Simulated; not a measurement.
Ba3MgNb2O9: Quadrupolar parameters

The cell is a structure deposited in the COD, its atoms then relaxed with PBE in this cell.

Space group P-3m1 (No. 164); a = 5.7754, c = 7.0876 Å, γ = 120.00°.

| site | Wyckoff | site symmetry | x | y | z |
| --- | --- | --- | --- | --- | --- |
| Ba1 | 2d | 3m. | 0.3333 | 0.6667 | 0.6666 |
| Ba3 | 1a | -3m. | 0.0000 | 0.0000 | 0.0000 |
| Mg | 1b | -3m. | 0.0000 | 0.0000 | 0.5000 |
| Nb | 2d | 3m. | 0.3333 | 0.6667 | 0.1790 |
| O7 | 3e | .2/m. | 0.5000 | 0.0000 | 0.0000 |
| O10 | 6i | .m. | 0.1712 | 0.3423 | 0.3261 |

One atom of each set is listed.

Level of theory: DFT, PBE, plane waves and PAW, scalar-relativistic, 420 eV cutoff, Γ-centred 5×5×3 k-points, Fermi–Dirac smearing 0.02 eV.

C_Q = eQV_zz/h, which is 24.18 MHz for Q = 1 b and V_zz = 10²¹ V/m²; η = (V_xx − V_yy)/V_zz.

135Ba: I = 3/2, Q = 153.0 mb; ²⁵Mg: I = 5/2, Q = 199.4 mb; ⁹³Nb: I = 9/2, Q = -320.0 mb; O-17: I = 5/2, Q = -25.58 mb. Quadrupole moments are those of Pyykkö's year-2017 table.

| site | atoms | first shell | V_zz (10²¹ V/m²) | η | C_Q (MHz) |
| --- | --- | --- | --- | --- | --- |
| Ba1 | 2 | 12 O at 2.89–2.91 Å | 0.25 | 0.00 | 0.916 |
| Ba3 | 1 | 12 O at 2.88–2.89 Å | -0.17 | 0.00 | -0.640 |
| Mg | 1 | 6 O at 2.11 Å | -0.11 | 0.00 | -0.545 |
| Nb | 2 | 6 O at 1.93–2.09 Å | 0.96 | 0.00 | -7.41 |
| O7 | 3 | 2 Nb at 2.09 Å, angle 180°; also 4 Ba at 2.89 Å | 1.63 | 0.02 | -1.01 |
| O10 | 6 | 1 Nb at 1.93 Å, 1 Mg at 2.11 Å, angle 177°; also 4 Ba at 2.88–2.91 Å | -0.53 | 0.68 | 0.330 |

An axis of threefold or higher order runs through Ba1, Ba3, Mg and Nb, so V_zz lies along it and η is zero.

Without spin–orbit coupling (the program notes it for Ba and Nb) the gradients can shift by some per cent, and by up to a factor of two, as the program warns.

Cost: the run behind this (15 atoms in its input) took 29 s on one thread of Intel Xeon 6975P-C (Granite Rapids). Launch command: `dft run input.yaml --threads 1 --pin off --max-ram 2560MiB --backend cpu --events-out ev --progress --plain --runs-dir out`. The host was shared with other jobs. The program was a development build.
